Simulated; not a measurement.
The following input was run with an electronic-structure code.

```yaml
crystal:
  lattice:
    - [8.6132847015, -0.0100418939, 0.0211571084]
    - [-2.157669443, 3.7371931012, 0.0]
    - [0.0123220582, 0.0071141436, 4.8363120289]
  atoms:
    - { symbol: Sr, position: [0.169922475, 0.669922475, 0.0072844729] }
    - { symbol: Sr, position: [0.6640731641, 0.6640731641, 0.0018339734] }
    - { symbol: Al, position: [0.4995531773, -0.0004468227, 0.4652962513] }
    - { symbol: Al, position: [-0.0010413955, -0.0010413955, 0.495484959] }
    - { symbol: Ge, position: [0.3326972372, 0.3326972372, 0.5526278754] }
    - { symbol: Ge, position: [0.8347437711, 0.3347437711, 0.5298975325] }
    - { symbol: H, position: [0.5000515708, 5.15708e-05, 0.0995098879] }
basis:
  ecutwfc: 420
kpoints:
  mp_grid: { grid: [8, 8, 6] }
hamiltonian:
  xc: pbe
scf:
  occupations: { method: gaussian, width: 0.1 }
output:
  forces: true
  stress: true
  eigenvalues: true
relax:
  adjacent_minimum: "off"
  f_tol: 0.025
  max_steps: 70
  cell: { stress_tol: 0.12 }
```

Command:
```bash
dft run input.yaml --threads 2 --pin off --max-ram 5120MiB --backend cpu --events-out ev --progress --plain --runs-dir out
```

Method: DFT PBE, scalar-relativistic, plane waves, PAW.

From the run's log, abridged (iterations and final results):

```
SCF iter   1: F=—  HF=-16772.650554 eV  |F-HF|=—  |Δ(HF+E_count)|=         —  Δρ=3.59e-3  dr2=5.50e-2  ethr=1.77e-3  ⟨swp⟩=10.3  Hψ=24931  notcnv=0
SCF iter   2: F=—  HF=-16772.642891 eV  |F-HF|=—  |Δ(HF+E_count)|=   7.66e-3  Δρ=2.43e-3  dr2=2.77e-2  ethr=9.99e-5  ⟨swp⟩=1.6  Hψ=5990  notcnv=0
SCF iter   3: F=—  HF=-16772.636473 eV  |F-HF|=—  |Δ(HF+E_count)|=   6.42e-3  Δρ=8.02e-4  dr2=1.50e-3  ethr=5.03e-5  ⟨swp⟩=2.0  Hψ=5552  notcnv=0  defer=1
SCF iter   4: F=—  HF=-16772.635915 eV  |F-HF|=—  |Δ(HF+E_count)|=   5.58e-4  Δρ=3.72e-4  dr2=4.96e-4  ethr=2.73e-6  ⟨swp⟩=2.0  Hψ=7591  notcnv=0  defer=1
SCF iter   5: F=—  HF=-16772.635855 eV  |F-HF|=—  |Δ(HF+E_count)|=   5.93e-5  Δρ=1.70e-4  dr2=1.70e-4  ethr=9.02e-7  ⟨swp⟩=2.0  Hψ=7638  notcnv=0  defer=1
SCF iter   6: F=—  HF=-16772.635834 eV  |F-HF|=—  |Δ(HF+E_count)|=   2.10e-5  Δρ=4.44e-5  dr2=1.20e-5  ethr=3.10e-7  ⟨swp⟩=2.1  Hψ=5153  notcnv=0  defer=1
SCF iter   7: F=—  HF=-16772.635707 eV  |F-HF|=—  |Δ(HF+E_count)|=   1.28e-4  Δρ=1.27e-5  dr2=7.93e-7  ethr=2.19e-8  ⟨swp⟩=2.1  Hψ=5885  notcnv=0  defer=16
SCF iter   8: F=—  HF=-16772.635707 eV  |F-HF|=—  |Δ(HF+E_count)|=   1.01e-8  Δρ=5.31e-6  dr2=1.07e-7  ethr=1.44e-9  ⟨swp⟩=2.6  Hψ=6774  notcnv=0  defer=17
SCF iter   9: F=-16772.635707 eV  HF=-16772.635707 eV  |F-HF|=7.64e-8  |Δ(HF+E_count)|=   2.42e-9  Δρ=4.05e-6  dr2=3.79e-8  ethr=1.82e-10  ⟨swp⟩=11.6  Hψ=21762  notcnv=0
SCF 1 converged in 9 iterations: F = -16772.635707 eV  dr2 = 3.79e-8
relax step   1: F+E_penalty+E_count = -16772.63570655 eV  Δ(F+E_penalty+E_count) = +0.000e0 eV  max|allowed force component| = 5.411e-2 eV/Å  Δτ_max = 0.0000 Å  P = -0.082 GPa  Ω = 155.572 Å³  (9 SCF iters, dr2 threshold 1.00e-7 eV, accepted)
Crystal: 7 atoms, lattice volume = 154.592 Å³
Basis set: ecut = 420 eV, 3019 PW (Γ), exchange–correlation on 120×60×72 points (8 copies of the dense FFT grid, shifted against one another)
Initial density: handed on by an earlier stage of this run
Initial wavefunctions: those handed on with the density
SCF iter   1: F=—  HF=-16772.635811 eV  |F-HF|=—  |Δ(HF+E_count)|=         —  Δρ=1.76e-3  dr2=2.18e-2  ethr=3.60e-5  ⟨swp⟩=2.2  Hψ=23592  notcnv=0
SCF iter   2: F=—  HF=-16772.633238 eV  |F-HF|=—  |Δ(HF+E_count)|=   2.57e-3  Δρ=1.12e-3  dr2=1.06e-2  ethr=3.60e-5  ⟨swp⟩=1.0  Hψ=4550  notcnv=0
SCF iter   3: F=—  HF=-16772.630798 eV  |F-HF|=—  |Δ(HF+E_count)|=   2.44e-3  Δρ=3.03e-4  dr2=3.38e-4  ethr=1.92e-5  ⟨swp⟩=2.1  Hψ=5644  notcnv=0
SCF iter   4: F=—  HF=-16772.630792 eV  |F-HF|=—  |Δ(HF+E_count)|=   6.38e-6  Δρ=1.87e-4  dr2=1.04e-4  ethr=6.14e-7  ⟨swp⟩=2.2  Hψ=7229  notcnv=0
SCF iter   5: F=—  HF=-16772.630621 eV  |F-HF|=—  |Δ(HF+E_count)|=   1.71e-4  Δρ=5.42e-5  dr2=1.91e-5  ethr=1.89e-7  ⟨swp⟩=2.0  Hψ=7467  notcnv=0
SCF iter   6: F=—  HF=-16772.630618 eV  |F-HF|=—  |Δ(HF+E_count)|=   2.46e-6  Δρ=2.46e-5  dr2=2.98e-6  ethr=3.47e-8  ⟨swp⟩=2.3  Hψ=7902  notcnv=0
SCF iter   7: F=—  HF=-16772.630618 eV  |F-HF|=—  |Δ(HF+E_count)|=   2.15e-8  Δρ=1.47e-5  dr2=4.80e-7  ethr=5.42e-9  ⟨swp⟩=2.0  Hψ=7887  notcnv=0
SCF iter   8: F=-16772.630618 eV  HF=-16772.630618 eV  |F-HF|=5.97e-8  |Δ(HF+E_count)|=   3.10e-7  Δρ=6.37e-6  dr2=1.35e-7  ethr=3.33e-10  ⟨swp⟩=7.5  Hψ=20985  notcnv=0
SCF 2 converged in 8 iterations: F = -16772.630618 eV  dr2 = 1.35e-7
relax step   2: F+E_penalty+E_count = -16772.63061791 eV  Δ(F+E_penalty+E_count) = +5.089e-3 eV  max|allowed force component| = 1.100e-1 eV/Å  Δτ_max = 0.0392 Å  P = +0.158 GPa  Ω = 154.592 Å³  energy of the carried Pulay correction = +2.141e-4 eV  (8 SCF iters, dr2 threshold 1.83e-7 eV, rejected (line search))
Crystal: 7 atoms, lattice volume = 155.018 Å³
Basis set: ecut = 420 eV, 3027 PW (Γ), exchange–correlation on 120×60×72 points (8 copies of the dense FFT grid, shifted against one another)
SCF iter   1: F=—  HF=-16772.640209 eV  |F-HF|=—  |Δ(HF+E_count)|=         —  Δρ=1.50e-3  dr2=1.32e-2  ethr=2.12e-5  ⟨swp⟩=2.7  Hψ=23084  notcnv=0
SCF iter   2: F=—  HF=-16772.638507 eV  |F-HF|=—  |Δ(HF+E_count)|=   1.70e-3  Δρ=9.49e-4  dr2=6.37e-3  ethr=2.12e-5  ⟨swp⟩=1.0  Hψ=4550  notcnv=0
SCF iter   3: F=—  HF=-16772.636926 eV  |F-HF|=—  |Δ(HF+E_count)|=   1.58e-3  Δρ=2.31e-4  dr2=1.48e-4  ethr=1.16e-5  ⟨swp⟩=2.1  Hψ=5884  notcnv=0
SCF iter   4: F=—  HF=-16772.636948 eV  |F-HF|=—  |Δ(HF+E_count)|=   2.19e-5  Δρ=1.30e-4  dr2=3.90e-5  ethr=2.69e-7  ⟨swp⟩=2.1  Hψ=7234  notcnv=0
SCF iter   5: F=—  HF=-16772.636799 eV  |F-HF|=—  |Δ(HF+E_count)|=   1.49e-4  Δρ=3.80e-5  dr2=9.20e-6  ethr=7.10e-8  ⟨swp⟩=2.0  Hψ=7195  notcnv=0
SCF iter   6: F=—  HF=-16772.636798 eV  |F-HF|=—  |Δ(HF+E_count)|=   5.43e-7  Δρ=1.59e-5  dr2=1.35e-6  ethr=1.67e-8  ⟨swp⟩=2.9  Hψ=7901  notcnv=0
SCF iter   7: F=—  HF=-16772.636796 eV  |F-HF|=—  |Δ(HF+E_count)|=   1.81e-6  Δρ=7.45e-6  dr2=1.82e-7  ethr=2.46e-9  ⟨swp⟩=2.0  Hψ=7876  notcnv=0
SCF iter   8: F=—  HF=-16772.636796 eV  |F-HF|=—  |Δ(HF+E_count)|=   4.62e-8  Δρ=4.46e-6  dr2=6.27e-8  ethr=3.31e-10  ⟨swp⟩=2.0  Hψ=7858  notcnv=0
SCF iter   9: F=—  HF=-16772.636796 eV  |F-HF|=—  |Δ(HF+E_count)|=   1.96e-8  Δρ=1.39e-6  dr2=8.33e-9  ethr=1.14e-10  ⟨swp⟩=2.0  Hψ=7874  notcnv=0
SCF iter  10: F=—  HF=-16772.636796 eV  |F-HF|=—  |Δ(HF+E_count)|=  8.37e-11  Δρ=3.87e-7  dr2=4.89e-10  ethr=1.51e-11  ⟨swp⟩=2.3  Hψ=5698  notcnv=0
SCF iter  11: F=-16772.636796 eV  HF=-16772.636796 eV  |F-HF|=7.28e-12  |Δ(HF+E_count)|=  5.82e-11  Δρ=1.06e-7  dr2=3.24e-11  ethr=1.00e-12  ⟨swp⟩=5.6  Hψ=17533  notcnv=0
SCF 3 converged in 11 iterations: F = -16772.636796 eV  dr2 = 3.24e-11
relax step   3: F+E_penalty+E_count = -16772.63679641 eV  Δ(F+E_penalty+E_count) = -1.090e-3 eV  max|allowed force component| = 4.171e-2 eV/Å  Δτ_max = 0.0190 Å  P = +0.065 GPa  Ω = 155.018 Å³  energy of the carried Pulay correction = +1.209e-4 eV  (11 SCF iters, accepted)
Crystal: 7 atoms, lattice volume = 155.045 Å³
Basis set: ecut = 420 eV, 3023 PW (Γ), exchange–correlation on 120×60×72 points (8 copies of the dense FFT grid, shifted against one another)
SCF iter   1: F=—  HF=-16772.637653 eV  |F-HF|=—  |Δ(HF+E_count)|=         —  Δρ=4.50e-4  dr2=9.35e-4  ethr=1.52e-6  ⟨swp⟩=3.0  Hψ=23265  notcnv=0
SCF iter   2: F=—  HF=-16772.637505 eV  |F-HF|=—  |Δ(HF+E_count)|=   1.49e-4  Δρ=2.72e-4  dr2=3.66e-4  ethr=1.52e-6  ⟨swp⟩=1.3  Hψ=4609  notcnv=0
SCF iter   3: F=—  HF=-16772.637391 eV  |F-HF|=—  |Δ(HF+E_count)|=   1.14e-4  Δρ=6.67e-5  dr2=2.34e-5  ethr=6.66e-7  ⟨swp⟩=2.0  Hψ=5401  notcnv=0
SCF iter   4: F=—  HF=-16772.637260 eV  |F-HF|=—  |Δ(HF+E_count)|=   1.30e-4  Δρ=3.50e-5  dr2=2.47e-6  ethr=4.26e-8  ⟨swp⟩=2.0  Hψ=7877  notcnv=0
SCF iter   5: F=—  HF=-16772.637259 eV  |F-HF|=—  |Δ(HF+E_count)|=   1.13e-6  Δρ=1.69e-5  dr2=4.75e-7  ethr=4.49e-9  ⟨swp⟩=2.0  Hψ=7879  notcnv=0
SCF iter   6: F=-16772.637259 eV  HF=-16772.637259 eV  |F-HF|=5.71e-9  |Δ(HF+E_count)|=   9.59e-8  Δρ=4.97e-6  dr2=5.47e-8  ethr=1.98e-10  ⟨swp⟩=7.0  Hψ=20403  notcnv=0
SCF 4 converged in 6 iterations: F = -16772.637259 eV  dr2 = 5.47e-8
relax step   4: F+E_penalty+E_count = -16772.63725935 eV  Δ(F+E_penalty+E_count) = -4.629e-4 eV  max|allowed force component| = 2.523e-2 eV/Å  Δτ_max = 0.0194 Å  P = +0.061 GPa  Ω = 155.045 Å³  energy of the carried Pulay correction = +1.151e-4 eV  (6 SCF iters, dr2 threshold 1.09e-7 eV, accepted)
Crystal: 7 atoms, lattice volume = 155.361 Å³
SCF iter   1: F=—  HF=-16772.637985 eV  |F-HF|=—  |Δ(HF+E_count)|=         —  Δρ=7.88e-4  dr2=9.71e-4  ethr=1.66e-6  ⟨swp⟩=3.2  Hψ=24469  notcnv=0
SCF iter   2: F=—  HF=-16772.637823 eV  |F-HF|=—  |Δ(HF+E_count)|=   1.62e-4  Δρ=4.33e-4  dr2=3.36e-4  ethr=1.66e-6  ⟨swp⟩=1.0  Hψ=4652  notcnv=0
SCF iter   3: F=—  HF=-16772.637744 eV  |F-HF|=—  |Δ(HF+E_count)|=   7.87e-5  Δρ=7.82e-5  dr2=2.25e-5  ethr=6.11e-7  ⟨swp⟩=2.4  Hψ=7761  notcnv=0
SCF iter   4: F=—  HF=-16772.637630 eV  |F-HF|=—  |Δ(HF+E_count)|=   1.15e-4  Δρ=3.53e-5  dr2=2.06e-6  ethr=4.09e-8  ⟨swp⟩=2.0  Hψ=7874  notcnv=0
SCF iter   5: F=—  HF=-16772.637628 eV  |F-HF|=—  |Δ(HF+E_count)|=   1.14e-6  Δρ=1.60e-5  dr2=4.92e-7  ethr=3.75e-9  ⟨swp⟩=2.0  Hψ=7847  notcnv=0
SCF iter   6: F=—  HF=-16772.637628 eV  |F-HF|=—  |Δ(HF+E_count)|=   1.17e-8  Δρ=3.97e-6  dr2=4.96e-8  ethr=8.94e-10  ⟨swp⟩=2.0  Hψ=7874  notcnv=0
SCF iter   7: F=-16772.637628 eV  HF=-16772.637628 eV  |F-HF|=3.51e-9  |Δ(HF+E_count)|=   2.23e-9  Δρ=9.69e-7  dr2=5.70e-9  ethr=7.23e-11  ⟨swp⟩=6.3  Hψ=18826  notcnv=0
SCF 5 converged in 7 iterations: F = -16772.637628 eV  dr2 = 5.70e-9
relax step   5: F+E_penalty+E_count = -16772.63762842 eV  Δ(F+E_penalty+E_count) = -3.691e-4 eV  max|allowed force component| = 2.211e-2 eV/Å  Δτ_max = 0.0223 Å  P = -0.022 GPa  Ω = 155.361 Å³  energy of the carried Pulay correction = +4.603e-5 eV  (7 SCF iters, dr2 threshold 3.98e-8 eV, accepted)
Initial wavefunctions: pseudopotential atomic-orbital guess (no wavefunctions were taken with the density)
SCF iter   1: F=—  HF=-16772.637603 eV  |F-HF|=—  |Δ(HF+E_count)|=         —  Δρ=7.65e-5  dr2=2.03e-7  ethr=9.91e-7  ⟨swp⟩=3.0  Hψ=36316  notcnv=0
SCF iter   2: F=—  HF=-16772.637561 eV  |F-HF|=—  |Δ(HF+E_count)|=   4.22e-5  Δρ=3.87e-5  dr2=5.44e-8  ethr=3.70e-10  ⟨swp⟩=3.0  Hψ=11584  notcnv=0
SCF iter   3: F=—  HF=-16772.637586 eV  |F-HF|=—  |Δ(HF+E_count)|=   2.42e-5  Δρ=7.61e-6  dr2=6.92e-9  ethr=9.89e-11  ⟨swp⟩=2.0  Hψ=7874  notcnv=0
SCF iter   4: F=—  HF=-16772.637586 eV  |F-HF|=—  |Δ(HF+E_count)|=   8.94e-7  Δρ=9.41e-7  dr2=1.15e-9  ethr=1.26e-11  ⟨swp⟩=2.0  Hψ=7832  notcnv=0
SCF iter   5: F=—  HF=-16772.637586 eV  |F-HF|=—  |Δ(HF+E_count)|=   8.55e-9  Δρ=2.83e-7  dr2=4.65e-10  ethr=1.00e-12  ⟨swp⟩=7.1  Hψ=19286  notcnv=0
SCF iter   6: F=-16772.637586 eV  HF=-16772.637586 eV  |F-HF|=1.09e-11  |Δ(HF+E_count)|=  1.71e-10  Δρ=1.20e-7  dr2=2.44e-11  ethr=1.00e-12  ⟨swp⟩=4.9  Hψ=14493  notcnv=0
SCF 6 converged in 6 iterations: F = -16772.637586 eV  dr2 = 2.44e-11
SCF converged after 6 iterations
Free energy (F): -16772.637586 eV
Harris-Foulkes:  -16772.637586 eV  (|F-HF|=1.09e-11)
Internal energy: -16772.626371 eV  (E = F + TS)
E sigma→0 (E₀):  -16772.631979 eV
Entropy (-TS):   -0.011215 eV (-1.602 meV/atom)
Fermi energy:    8.125216 eV
--- Per-component energies (eV) ---
  E_band       = -480.813295
  E_kinetic    = 772.079341
  E_local      = -6653.834477  (includes V_loc(G=0)·N_el)
  E_nonlocal   = 1262.137809
  E_hartree    = 2688.885722
  E_xc         = -586.240508
  E_vxc        = -523.006281  (∫ρ·V_xc dr)
  E_paw        = -10364.618557  (= ΣΔE_a)
  E_vpaw       = -715.960258  (= ΣTr[D̂ρ^β])
  E_aug_tail   = -0.000681  (compensation charges beyond the density's cutoff)
  E_ewald      = -3891.035020
  E_smearing   = -0.011215  (= −TS)
--- Forces (eV/Å), atoms counted from 1 ---
  atom   1  Sr     0.00266744     0.00154005     0.01156067
  atom   2  Sr     0.00304452     0.00175776    -0.00868209
  atom   3  Al    -0.00189605    -0.00109468    -0.00723107
  atom   4  Al    -0.01973858    -0.01139608     0.00115120
  atom   5  Ge    -0.00344890    -0.00199122     0.00052793
  atom   6  Ge     0.02210811     0.01276412    -0.00054011
  atom   7  H     -0.00273660    -0.00157998     0.00321252
--- Stress (GPa, compression-positive) ---
       -0.036853       0.032268       0.033028
        0.032268      -0.074113       0.019069
        0.033028       0.019068       0.044249
  P = ⅓ Tr σ = -0.0222 GPa (-0.222 kbar)
--- Band table (eV; the first three rows and the last of 130) ---
  k-point 0: bands = ["-27.5893", "-27.5494", "-16.2369", "-16.2365", "-16.2057", "-16.2017", "-16.1996", "-16.1989", "-16.1970", "-16.1607", "-16.1602", "-16.1556", "-9.7270", "-9.6797", "-9.6387", "-9.6002", "-9.5264", "-9.5172", "-2.2940", "-0.6925", "1.3770", "3.7412", "5.8761", "6.2335", "6.5421", "6.7192", "6.7367", "7.5054", "8.5166", "8.8916", "10.0546", "10.5048", "10.5530", "10.6746", "10.9705"]
  k-point 1: bands = ["-27.5890", "-27.5491", "-16.2369", "-16.2366", "-16.2056", "-16.2017", "-16.1996", "-16.1990", "-16.1970", "-16.1607", "-16.1603", "-16.1555", "-9.7259", "-9.6947", "-9.6517", "-9.5987", "-9.5254", "-9.5160", "-2.1731", "-0.6999", "1.4560", "3.3961", "5.7886", "5.8411", "6.6499", "6.8021", "6.8314", "7.7987", "8.2305", "8.8391", "10.0581", "10.0769", "10.6255", "11.1678", "11.5311"]
  k-point 2: bands = ["-27.5885", "-27.5485", "-16.2369", "-16.2366", "-16.2054", "-16.2016", "-16.1995", "-16.1991", "-16.1970", "-16.1606", "-16.1605", "-16.1553", "-9.7430", "-9.7052", "-9.6771", "-9.5957", "-9.5234", "-9.5136", "-1.9026", "-0.7179", "1.5820", "2.8543", "5.3624", "5.6275", "6.2550", "6.9907", "7.0141", "8.2068", "8.4336", "9.4187", "9.5431", "9.5546", "10.7512", "10.7856", "11.2652"]
  k-point 129: bands = ["-27.5826", "-27.5444", "-16.2381", "-16.2337", "-16.2050", "-16.1997", "-16.1991", "-16.1990", "-16.1984", "-16.1611", "-16.1605", "-16.1540", "-9.7313", "-9.7072", "-9.6803", "-9.6318", "-9.6045", "-9.5871", "-0.7738", "-0.6996", "1.7293", "2.6211", "3.4995", "4.8731", "4.8850", "5.7475", "6.2811", "7.3171", "10.3065", "10.6357", "10.7633", "10.8121", "11.7734", "11.9968", "12.0530"]
--- Relaxed structure (5 steps of the walk, 4 accepted, 1 SCFs on fresh bases) ---
  F+E_penalty+E_count = -16772.63758641 eV   max|allowed force component| = 2.211e-2 eV/Å   (the final SCF, on the basis selected at the relaxed cell)
  cell:  # Å, volume = 155.3611 Å³
    - [8.61285592, -0.00430770, 0.01248410]
    - [-2.15507927, 3.73270679, 0.0]
    - [0.00745897, 0.00430644, 4.83390398]
  atoms:
    - { symbol: Sr, position: [0.16908776, 0.66908776, 0.00582888] }
    - { symbol: Sr, position: [0.66485515, 0.66485515, 0.00348946] }
    - { symbol: Al, position: [0.49983730, -0.00016269, 0.46378903] }
    - { symbol: Al, position: [-0.00073003, -0.00073003, 0.48677394] }
    - { symbol: Ge, position: [0.33261925, 0.33261925, 0.55476232] }
    - { symbol: Ge, position: [0.83410562, 0.33410562, 0.53804595] }
    - { symbol: H, position: [0.50022492, 0.00022492, 0.09924533] }
```

The relaxation met its thresholds.

Time: 4.8 min on 2 threads of Arm Neoverse V1, on a shared host, peak memory 0.82 GiB.